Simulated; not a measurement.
The cell is PbSO3 (started from an entry of an open crystallographic database); cell and atoms were relaxed with r2SCAN+rVV10. It is monoclinic, P2_1/m (No. 11); conventional cell a = 4.489 Å, b = 5.311 Å, c = 6.275 Å, β = 105.5°, 14.42 Å³ an atom. Around Pb lie 9 O at 2.57–2.86 Å; around S lie 3 O at 1.53–1.54 Å; around O lie 1 S at 1.53 Å and 3 Pb at 2.69–2.86 Å; around O lie 1 S at 1.54 Å and 3 Pb at 2.57–2.81 Å.

```
CELL_PARAMETERS angstrom
4.48889 0.00000 0.04007
0.00000 5.31081 0.00000
-1.72975 0.00000 6.03171
ATOMIC_POSITIONS crystal
Pb 0.64863 0.25000 0.27656
Pb 0.35137 0.75000 0.72344
S 0.08684 0.75000 0.17284
S 0.91316 0.25000 0.82716
O 0.73498 0.75000 0.13499
O 0.26502 0.25000 0.86501
O 0.19836 0.52281 0.32556
O 0.80164 0.02281 0.67444
O 0.80164 0.47719 0.67444
O 0.19836 0.97719 0.32556
```

4 runs of the program on this cell differ in the functional (and in the settings that go with it). Levels are in eV from each run's valence top; v1 is the last filled band, c1 the first empty one.

Run A, mean stress +5.7 GPa (compression positive):
```tsv
point	v4	v3	v2	v1	c1	c2
Γ	-1.67	-1.38	-0.96	-0.58	4.30	4.47
Z	-1.60	-1.60	-0.54	-0.54	3.66	3.66
D	-1.77	-1.77	-0.87	-0.87	3.80	3.80
B	-1.64	-1.40	-1.31	-0.91	4.06	4.36
```

Run B, mean stress +0.6 GPa (compression positive):
```tsv
point	v4	v3	v2	v1	c1	c2
Γ	-2.12	-1.87	-1.09	-0.75	6.18	6.40
Z	-1.88	-1.88	-0.65	-0.65	5.51	5.51
D	-2.07	-2.07	-1.07	-1.07	5.64	5.64
B	-2.15	-1.88	-1.57	-1.17	5.93	6.37
```

Run C, mean stress +0.7 GPa (compression positive):
```tsv
point	v4	v3	v2	v1	c1	c2
Γ	-2.10	-1.84	-1.08	-0.74	5.46	5.66
Z	-1.86	-1.86	-0.64	-0.64	4.78	4.78
D	-2.05	-2.05	-1.05	-1.05	4.91	4.91
B	-2.12	-1.85	-1.54	-1.14	5.20	5.63
```

Run D, mean stress +1.2 GPa (compression positive):
```tsv
point	v4	v3	v2	v1	c1	c2
Γ	-1.82	-1.54	-0.98	-0.63	4.77	4.84
Z	-1.70	-1.70	-0.57	-0.57	4.04	4.04
D	-1.89	-1.89	-0.93	-0.93	4.20	4.20
B	-1.80	-1.55	-1.38	-0.96	4.48	4.77
```

Q: Match the runs to PBE, r2SCAN, HSE06, PBE0.

A: A is PBE, B is PBE0, C is HSE06, D is r2SCAN. In order of the gap: PBE 3.39, r2SCAN 3.83, HSE06 4.52, PBE0 5.24 eV.

The values are computed, spin-unpolarised, and not measurements.

No spin-orbit coupling is included; it can move band edges with weight on the heavy atoms by tenths of an eV.

The program warns that its thresholds are loose for a hybrid's stress.

The meshes of the hybrids are coarse, so their gaps aren't converged to the digits shown.

Time and hardware: 6 timed runs behind this (inputs of 10 atoms) took 14 s to 3.4 min of wall time each (median 75 s), on 2 threads of AMD EPYC 7R13 (Zen 3), plus one NVIDIA H100 GPU for 2 of the runs. Among them: PBE band structure, 14 s on 2 threads; r2SCAN single point, 21 s on 2 threads; HSE06 single point, 78 s on one NVIDIA H100 GPU, with 2 threads; PBE0 single point, 86 s on one NVIDIA H100 GPU, with 2 threads; r2SCAN+rVV10 relaxation, 3.4 min on 2 threads. Launch command of the longest: `dft run input.yaml --threads 2 --pin off --max-ram 29491MiB --backend cpu --events-out ev --progress --plain --runs-dir out`. The times give a sense of scale, and aren't a controlled comparison. The hosts were shared, and the program was a development build.
